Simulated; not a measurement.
# Bi: the effect of functional

Crystal: Bi.

```
CELL_PARAMETERS angstrom
3.46518 -3.11155 0.00000
3.46518 3.11155 0.00000
-1.25178 0.00000 3.09265
ATOMIC_POSITIONS crystal
Bi 0.75306 0.75306 0.85738
Bi 0.24694 0.24694 0.14262
```

This isn't the form of Bi at room conditions, which is rhombohedral.

The cell isn't the ideal one: volume scaled by 0.98.

Alike in all runs:

- Program: an electronic-structure code
- Task: single point
- Potentials or basis: all-electron LAPW, scalar-relativistic
- Cutoff: 193 eV (chosen from the basis error)
- Basis error allowed: 0.001 eV/atom
- k mesh: 6 × 6 × 9
- Occupations: fermi-dirac, width 0.05 eV
- Spin: no spin polarisation

```csv
functional,pressure (GPa),largest force (eV/Å)
LDA,-2.8,0.06
PBEsol,-1.5,0.03
r2SCAN,?,?
```

What does the run with functional r2SCAN give?

Pressure 0.2 GPa; largest force 0.12 eV/Å.

Cost: 3 timed runs behind this (inputs of 2 atoms) needed 38 to 65 s of wall time each, on one thread of Arm Neoverse N1 or Arm Neoverse V1. The hosts were shared, and the program was a development build.
